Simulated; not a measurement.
**GaN: Zn on a Ga site**

Level of theory: DFT PBE, scalar-relativistic, plane waves, PAW. Run with 420 eV cutoff, 2×2×2 k-mesh, shifted by half a step, Gaussian smearing of 0.01 eV, collinear spin in charge 0 alone.

Host crystal, relaxed:

```yaml
crystal:
  lattice:
    - [3.21837, 0.00000, 0.00000]
    - [-1.60919, 2.78719, 0.00000]
    - [0.00000, 0.00000, 5.24317]
  atoms:
    - { symbol: Ga, position: [0.66667, 0.33333, 0.49913] }
    - { symbol: Ga, position: [0.33333, 0.66667, 0.99913] }
    - { symbol: N, position: [0.66667, 0.33333, 0.87587] }
    - { symbol: N, position: [0.33333, 0.66667, 0.37587] }
```

Supercell of 48 atoms, rows in host cell vectors: 0 2 1; -2 -2 1; 2 0 1. Atoms relax at the host's cell, keeping the symmetry that the supercell leaves at the site. The cell is small, so energies carry finite-size errors of tenths of an eV. The host's Kohn–Sham gap is 1.71 eV. Atoms are taken from and returned to the elements' standard states. Charged cells are corrected for image charges with the computed static dielectric tensor (mean 10.9) and aligned with the host's potential at far atoms (alignment terms reach 0.25 eV). No band-filling term is added, and the Fermi level counts from the host's valence band top.

Defect: Zn on a Ga site set at (0.667, 0.333, 0.499) of the host cell. Before relaxation its nearest neighbours are 3 N at 1.97 Å, 1 N at 1.98 Å.

| charge | E_f at the valence band top (eV) | over the neutral state (eV) | moment (μB) | largest move (Å) | atoms near the site |
| --- | --- | --- | --- | --- | --- |
| +1 | 2.60 | 0.19 | 0.00 | 0.06 | 1 N at 2.02 Å, 3 N at 2.03 Å |
| 0 | 2.41 | 0.00 | 1.00 | 0.06 | 1 N at 2.02 Å, 3 N at 2.03 Å |
| -1 | 2.59 | 0.17 | 0.00 | 0.07 | 4 N at 2.04 Å |

Among the charges computed the stable one is 0 at the valence band top, changing to -1 at 0.17 eV. In charge +1 the extra carrier would gain by moving to a band edge of the host, so it isn't bound in the gap. In charge +1, 0 the cell has partly filled bands: a level of the defect may be part filled, the carrier may sit in the host's bands, or levels may cross between the k points, so transitions that involve it are doubtful.

Cost: 7 of the runs behind this (inputs of 2 to 48 atoms) took 4 s to 4.2 min of wall time each (median 28 s), on 1 to 4 threads of Arm Neoverse V1 (where recorded). Of these: PBE single point, 13 s on 4 threads; PBE relaxation (3 runs), 1.7 to 4.2 min each on 4 threads. Launch command of the longest: `dft run input.yaml --threads 4 --pin off --max-ram 6144MiB --backend cpu --events-out ev --progress --plain --runs-dir out`. This isn't a like-for-like benchmark. Some machines were shared with other jobs. The program was a development build.
